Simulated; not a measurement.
Ca2Al2SiH2O8: ¹⁷O NMR of the central transition

Cell: a Materials Project structure (computed, not necessarily an observed phase), taken as it stands.

Space group I-42m (No. 121); a = 8.8407, c = 8.7743 Å.

```
site  Wyckoff  site symmetry       x       y       z
  Ca       8i            ..m  0.3578  0.3578  0.3547
  Al       8g            .2.  0.0000  0.2528  0.5000
  Si       4d           -4..  0.5000  0.0000  0.2500
   H       8i            ..m  0.1862  0.1862  0.1599
 O15       8i            ..m  0.3525  0.3525  0.0786
 O16      16j              1  0.3699  0.0783  0.3558
 O27       8i            ..m  0.1153  0.1153  0.1176
```

One atom of each set is listed; the run and its k-mesh use a cell of 30 atoms with edges of 7.64, 7.64, 7.64 Å.

Level of theory: DFT, r2SCAN, plane waves and PAW, scalar-relativistic, 500 eV cutoff, Γ-centred 4×4×4 k-points, Fermi–Dirac smearing 0.02 eV.

¹⁷O has I = 5/2 and Q = -25.58 mb (Pyykkö 2018); at 18.8 T its Larmor frequency is ν₀ = 108.6 MHz. Only the quadrupole interaction is simulated: positions count from each site's isotropic chemical shift, and J coupling is left out, as are shift anisotropy and dipolar coupling, which fast spinning averages.

The O sites: O15 (4 atoms; 2 Al at 1.74 Å, angle 130°; also 1 H at 2.20 Å, 1 Ca at 2.42 Å); O16 (8 atoms; 1 Si at 1.63 Å, 1 Al at 1.78 Å, angle 131°; also 1 Ca at 2.47 Å); O27 (4 atoms; 1 H at 0.96 Å; also 3 Ca at 2.30–2.33 Å).

Fitted components of the simulated spectrum:

```json
{"component": "A", "|C_Q| (MHz)": "1.84", "η": "0.75"}
{"component": "B", "|C_Q| (MHz)": "3.56", "η": "0.56"}
{"component": "C", "|C_Q| (MHz)": "7.72", "η": "0.01"}
```

**Question.** Which site most likely gives which component?

**Answer.** By the calculation, A is O15, B is O16, C is O27. At O27 V_zz points along its bond to H (within 1°).

The run behind this (30 atoms in its input) took 84 s on one thread of Intel Xeon Platinum 8488C (Sapphire Rapids). The command was `dft run input.yaml --threads 1 --pin off --max-ram 2560MiB --backend cpu --events-out ev --progress --plain --runs-dir out`. The host was shared, and the program was a development build.
